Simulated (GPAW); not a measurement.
Crystal: HfO2.

```
Hf O
1.0
     0.00000    2.55750    2.55750
     2.55750    0.00000    2.55750
     2.55750    2.55750    0.00000
Hf O
1 2
Direct
  0.00000 0.00000 0.00000
  0.75000 0.75000 0.75000
  0.25000 0.25000 0.25000
```

Measurements of this composition are mostly on another form, of space group No. 14.

| Quantity | Value |
| --- | --- |
| Program | GPAW 26.7.0 |
| Task | relaxation of cell and atoms |
| Functional | LDA |
| Potentials or basis | the program's PAW data sets (release 1.2.1) made for this functional |
| Cutoff | 800 eV |
| Basis | pw |
| k mesh | 9 × 9 × 9 |
| Occupations | fermi-dirac, width 0.05 eV |
| Spin | no spin polarisation |

At the start: pressure -17.6 GPa; volume 11.15 Å³/atom.

Question: Where does the relaxation end?

Answer: Over 4 steps the energy falls by 43.6 meV/atom and the volume is 10.39 Å³/atom (-6.8 %); space group Fm-3m (No. 225, to 0.05 Å).

Step by step:
```
step  energy change (eV)  largest force (eV/Å)  pressure (GPa)  volume (Å³)
   1              0.0000                0.0000          -17.56        33.46
   2             -0.0562                0.0000          -13.72        32.88
   3             -0.1300                0.0000            1.33        31.03
   4             -0.1307                0.0000           -0.08        31.18
```

Final structure:
```cif
data_structure
_symmetry_space_group_name_H-M 'P 1'
_symmetry_Int_Tables_number 1
_cell_length_a 3.5330
_cell_length_b 3.5330
_cell_length_c 3.5330
_cell_angle_alpha 60.000
_cell_angle_beta 60.000
_cell_angle_gamma 60.000
_cell_volume 31.18
loop_
_atom_site_label
_atom_site_type_symbol
_atom_site_fract_x
_atom_site_fract_y
_atom_site_fract_z
_atom_site_occupancy
Hf1 Hf 0.00000 0.00000 0.00000 1
O1 O 0.75000 0.75000 0.75000 1
O2 O 0.25000 0.25000 0.25000 1
```

Caveat: the real-space grid changes only in steps as the cell moves.

Time and hardware: the LDA cell relaxation behind this (3 atoms in its input) took 77 s (wall time) on one thread of Arm Neoverse V2. The host was shared with other jobs, which can slow a run.
